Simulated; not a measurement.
Crystal: K.

```
K
1.0
    10.07961    0.00000    0.00000
     0.00000   10.07961    0.00000
     0.00000    0.00000    4.32460
K
1
Direct
  0.00000 0.00000 0.00000
```

This isn't the form of K at room conditions, which is bcc.

| Quantity | Value |
| --- | --- |
| Program | unnamed code |
| Task | single point |
| Functional | PBE |
| Potentials or basis | built-in PAW |
| Cutoff | 420 eV (not typed: the program's choice for these potentials) |
| k mesh | 3 × 3 × 6 |
| Occupations | fermi-dirac, width 0.05 eV |
| Spin | no spin polarisation |

On this cell: pressure 0.0 GPa; band gap on the k mesh none (metal or under the smearing width).

The same run follows on a disturbed copy (cell strained at random at fixed volume):

```xyz
1
Lattice="10.2880 0.0362 -0.0363 0.0362 9.8272 -0.0701 -0.0156 -0.0301 4.3462" Properties=species:S:1:pos:R:3 pbc="T T T"
K     0.0360    0.0029    0.0077
```

Task: What does the disturbed cell give?

Result: The energy (extrapolated to zero smearing) moves by +0.9 meV/atom; pressure 0.0 GPa; band gap on the k mesh none (metal or under the smearing width).

Of two timed runs behind this (PBE single point), the shorter took 1.9 s of wall time and the longer 3.8 s, on 2 threads of Arm Neoverse V1. Launch command: `dft run input.yaml --threads 2 --pin off --max-ram 5120MiB --backend cpu --events-out ev --progress --plain --runs-dir out`. The hosts were shared, and the program was a development build.
